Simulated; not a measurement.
**CuCl: stress in a strained cell**

Aim: deform CuCl (equal xy, yz and zx engineering shear strains of -1 %) and compute stress, forces and field gradients with LAPW, PAW and all-electron datasets made for the crystal.

Computed with an electronic-structure code (DFT PBE, scalar-relativistic, unless a step's input says otherwise).

**1. The structure to begin with**

It takes space group F-43m (No. 216, cubic). Conventional cell: a = 5.420 Å, b = 5.420 Å, c = 5.420 Å, α = 90.00°, β = 90.00°, γ = 90.00°. Cu (site symmetry -43m) is surrounded by 4 Cl at 2.35 Å. Cl (site symmetry -43m) has 4 Cu at 2.35 Å as nearest neighbours.

Coordinates:

```
CELL_PARAMETERS angstrom
0.00000 2.71010 2.71010
2.71010 0.00000 2.71010
2.71010 2.71010 0.00000
ATOMIC_POSITIONS crystal
Cu 0.00000 0.00000 0.00000
Cl 0.75000 0.75000 0.75000
```

Atoms are numbered in the order of the input: Cu1, Cl2.

**2. The deformed structure**

Space group F-43m before, R3m after.

**3. Full-potential LAPW**

input.yaml

```yaml
crystal:
  lattice:
    - [-0.027101, 2.6965495, 2.6965495]
    - [2.6965495, -0.027101, 2.6965495]
    - [2.6965495, 2.6965495, -0.027101]
  atoms:
    - { symbol: Cu, position: [0.0, 0.0, 0.0] }
    - { symbol: Cl, position: [0.75, 0.75, 0.75] }
kpoints:
  mp_grid: { grid: [11, 11, 11] }
  band_path:
    path:
      - [0.0, 0.0, 0.0]
      - [0.5, 0.5, 0.5]
      - [0.2525443832, 0.5, 0.7474556168]
      - [-0.2525443832, 0.2525443832, 0.5]
      - [0.0, 0.0, 0.5]
      - [0.0, 0.0, 0.0]
      - [-0.3762721916, 0.0, 0.3762721916]
      - [0.0, 0.3762721916, 0.6237278084]
      - [0.0, 0.5, 0.5]
    npoints: 5
scf:
  occupations: { method: fermi_dirac, width: 0.03 }
hamiltonian:
  xc: pbe
  pseudopotentials: { kind: all_electron, lapw: { basis_error: 0.00025 } }
output:
  forces: true
  stress: true
  eigenvalues: true
```

Run with:

```
> dft run input.yaml --threads 1 --pin off --max-ram 3072MiB --backend cpu --events-out ev --progress --plain --runs-dir out
```

**4. Frozen-core PAW**

input.yaml

```yaml
crystal:
  lattice:
    - [-0.027101, 2.6965495, 2.6965495]
    - [2.6965495, -0.027101, 2.6965495]
    - [2.6965495, 2.6965495, -0.027101]
  atoms:
    - { symbol: Cu, position: [0.0, 0.0, 0.0] }
    - { symbol: Cl, position: [0.75, 0.75, 0.75] }
kpoints:
  mp_grid: { grid: [11, 11, 11] }
scf:
  occupations: { method: fermi_dirac, width: 0.03 }
hamiltonian:
  xc: pbe
  pseudopotentials: { kind: paw }
output:
  forces: true
  stress: true
  eigenvalues: true
  efg: { contact_densities: true }
  write_density: true
  write_potential: true
  elf: true
  volumetric_format: npy
```

**5. Datasets made for this crystal**

Changes to input.yaml since step 4:

```diff
@@ -14,3 +14,3 @@
   xc: pbe
-  pseudopotentials: { kind: paw }
+  pseudopotentials: { kind: all_electron, datasets: crystal }
 output:
@@ -20,5 +20 @@
   efg: { contact_densities: true }
-  write_density: true
-  write_potential: true
-  elf: true
-  volumetric_format: npy
```

(Steps that only read results are left out.)

What does the calculation give? Wanted: pressure; largest shear or deviatoric stress.

The runs gave:

| quantity | value |
| --- | --- |
| pressure | LAPW 0.16, PAW 0.13, crystal datasets 0.16 GPa |
| largest shear or deviatoric stress (LAPW) | 0.37 GPa |

In words: The largest part of the stress beyond the pressure is 0.37 GPa in size; the atoms are carried along and not relaxed. No run of the undeformed cell stands beside it, so the pressure holds what the given cell had before the change. PAW: stress within 0.03 GPa of LAPW, forces within 1 meV/Å. Crystal datasets: stress within 0.01 GPa of LAPW, forces within 1 meV/Å.

Cost: 3 timed runs behind this (inputs of 2 atoms) needed 19 to 84 s of wall time each, on one thread of Arm Neoverse V1. The hosts were shared with other jobs. The program was a development build.
